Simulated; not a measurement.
**Infrared modes and screening in SiO2 (Ama2)**

Perturbation theory with PBEsol in a plane-wave code on the PBEsol cell, ground state and force constants on a 2×4×4 mesh. Calculated for a static, non-magnetic cell.

The symmetry is Ama2 (No. 40, orthorhombic); a = 8.335 Å, b = 8.837 Å, c = 5.013 Å in the conventional setting, 15.39 Å³ an atom. Si is surrounded by 4 O at 1.62 Å; O is surrounded by 2 Si at 1.62 Å.

```yaml
crystal:
  lattice:
    - [8.33548, 0.00000, 0.00000]
    - [0.00000, 4.41864, 2.50650]
    - [0.00000, -4.41864, 2.50650]
  atoms:
    - { symbol: Si, position: [0.93736, 0.66923, 0.33980] }
    - { symbol: Si, position: [0.43736, 0.33980, 0.66923] }
    - { symbol: Si, position: [0.56264, 0.66923, 0.33980] }
    - { symbol: Si, position: [0.06264, 0.33980, 0.66923] }
    - { symbol: O, position: [0.00000, 0.60106, 0.60106] }
    - { symbol: O, position: [0.54133, 0.03112, 0.46450] }
    - { symbol: O, position: [0.25000, 0.26342, 0.57918] }
    - { symbol: O, position: [0.45867, 0.46450, 0.03112] }
    - { symbol: O, position: [0.75000, 0.57918, 0.26342] }
    - { symbol: O, position: [0.04133, 0.46450, 0.03112] }
    - { symbol: O, position: [0.50000, 0.60106, 0.60106] }
    - { symbol: O, position: [0.95867, 0.03112, 0.46450] }
```

Optical modes without the longitudinal term:
```csv
ω (cm⁻¹),degeneracy,"IR intensity, summed over the level ((D/Å)²/amu)"
32,1,0.00
59,1,0.02
87,1,0.04
119,1,0.09
194,1,0.00
268,1,0.33
273,1,0.08
285,1,0.06
302,1,0.05
316,1,0.00
354,1,0.05
366,1,0.02
402,1,0.88
403,1,3.26
421,1,0.00
429,1,16.22
433,1,12.51
448,1,13.20
476,1,0.00
701,1,0.21
755,1,0.00
755,1,0.54
761,1,2.97
764,1,4.21
785,1,2.00
1055,1,0.75
1057,1,59.61
1067,1,59.61
1067,1,0.00
1070,1,58.31
1110,1,0.71
1160,1,0.08
1184,1,0.00
```

All optical modes at Γ are real, from 32 to 1184 cm⁻¹ without the longitudinal term; this says nothing of other wave vectors. With the long-range field the highest mode reaches 1218 cm⁻¹. Of the real levels 25 are infrared active, the strongest at 1067 cm⁻¹.

The electronic dielectric tensor ε∞ is 2.23, 2.22 and 2.22 along x, y and z. With the ions relaxed, ε⁰ is 4.0 along x and y, 3.9 along z. Born charges, averaged over directions: Si +3.34, O -1.68 to -1.66 e. The program notes that the ground state's band table doesn't vouch for all the bands that the response reads.

For comparison, on the r2SCAN cell the mean ε∞ is 2.13 with r2SCAN (ground state on 4×6×6; least gap 6.41 eV in its run on 4×6×6 and the special points).

Run times: 7 timed runs behind this took 2.6 to 51 s of wall time each (median 6.1 s), on one NVIDIA H100 GPU, with 2 threads of AMD EPYC 7R13 (Zen 3). For example: PBE band structure (12 atoms), 2.6 s; r2SCAN single point (12 atoms), 3 s; PBEsol relaxation (12 atoms), 4.6 s; r2SCAN relaxation (12 atoms), 6.1 s; PBE relaxation (12 atoms), 11 s; PBEsol phonon run, 18 s. This isn't a like-for-like benchmark. The hosts were shared, so the times are rough. The program was a development build.
